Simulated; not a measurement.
**Which element?**

Cell vectors (Å):

```
0.0000 2.9674 2.9674
2.9674 0.0000 2.9674
2.9674 2.9674 0.0000
```

```json
{"atom": "X", "a": "0.0000", "b": "0.0000", "c": "0.0000"}
{"atom": "Se", "a": "0.5000", "b": "0.5000", "c": "0.5000"}
```

These are results of r²SCAN, all-electron LAPW, scalar-relativistic, not measurements. k mesh 6×6×6, fine mesh 12×12×12, fixed occupations, lines of 0.2 eV.

Independent-particle optical response of a crystal from Kohn-Sham bands on the fine mesh, no local fields or excitons; Cartesian axes as in the cell vectors.

| Quantity | Value |
| --- | --- |
| Fine mesh | 12, 12, 12 |
| Line width | 0.2 eV |
| Further gaussian width | 0.3 eV |

| photon energy (eV) | dielectric imag xx |
| --- | --- |
| 1.2 | 0 |
| 2.4 | 0 |
| 3.6 | 1.95 |
| 4.8 | 6.44 |
| 6 | 7.59 |
| 7.2 | 7.01 |
| 8.4 | 4.16 |
| 9.6 | 1.77 |
| 10.8 | 1.89 |
| 12 | 2.22 |
| 13.2 | 0.87 |
| 14.4 | 0.67 |
| 15.6 | 0.49 |
| 16.8 | 0.41 |
| 18 | 0.37 |
| 19.2 | 0.23 |
| 20.4 | 0.12 |
| 21.6 | 0.12 |
| 22.8 | 0.07 |
| 24 | 0.11 |
| 25.2 | 0.47 |
| 26.4 | 1.08 |
| 27.6 | 2.87 |
| 28.8 | 0.57 |
| 30 | 0.32 |

Q: All X atoms are one element. Which one was computed?

A: Ca; the crystal is CaSe (Fm-3m).

Limits of these numbers: semilocal gaps are low, and what follows the gap (onsets, screening, light masses) shifts with it; spectra summed at the mesh points alone; no spin-orbit coupling on heavy atoms.

Run time: the r2SCAN band structure behind this (2 atoms in its input) took 56 s of wall time on one thread of Arm Neoverse V2, with a peak memory of 0.33 GiB. The command was `dft run input.yaml --threads 1 --pin off --max-ram 3072MiB --backend cpu --events-out ev --progress --plain --runs-dir out`. The host was shared, so the time is rough. The program was a development build.
